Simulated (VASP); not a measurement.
Write the native input for VASP 6.6.1 that does the following.

* Task: single point
* Functional: PBE
* Potentials or basis: VASP PAW PBE potentials, release 64 (In_d, As)
* Cutoff: 520 eV
* k mesh: 8 × 8 × 8
* Occupations: fermi-dirac, width 0.05 eV
* Spin: no spin polarisation
* Further INCAR settings: ALGO = Normal; EDIFF = 1e-07; NBANDS = 16

The structure of InAs lies in POSCAR:

```
InAs
1.0
    0.0000000000      2.8773040000      2.8773040000
    2.8773040000      0.0000000000      2.8773040000
    2.8773040000      2.8773040000      0.0000000000
In As
1 1
Direct
    0.5092550000      0.5068490000      0.4911690000
    0.0144310000      0.0004410000     -0.0032080000
```

The cell comes from a database or a generator and needn't be the stable form of this composition.

The cell isn't the ideal one: atoms moved at random, drawn with an rms of 0.05 Å.

The input as run:

INCAR

```
PREC = Accurate ; ENCUT = 520
EDIFF = 1E-7 ; ISMEAR = -1
SIGMA = 0.05 ; LREAL = False
LASPH = True ; NELM = 60
ALGO = Normal ; ISIF = 2
LWAVE = False ; LCHARG = False
GGA = PE ; NBANDS = 16
```

KPOINTS

```
Automatic mesh
0
Gamma
  8 8 8
```

Potentials or basis: VASP PAW PBE potentials, release 64 (In_d, As).

Command:

```console
$ cat potpaw_PBE.64/In_d/POTCAR potpaw_PBE.64/As/POTCAR > POTCAR
$ mpirun -np 1 vasp_std > vasp.out
```

It gave:

| Quantity | Value |
| --- | --- |
| Pressure | 0.0 GPa |
| Largest force | 0.067 eV/Å |
| Band gap on the k mesh | none (metal or under the smearing width) |

It took 4.6 min on 1 thread of Intel(R) Xeon(R) Platinum 8175M CPU @ 2.50GHz (Skylake/Cascade Lake), with other jobs on the host, peak memory 0.33 GiB.
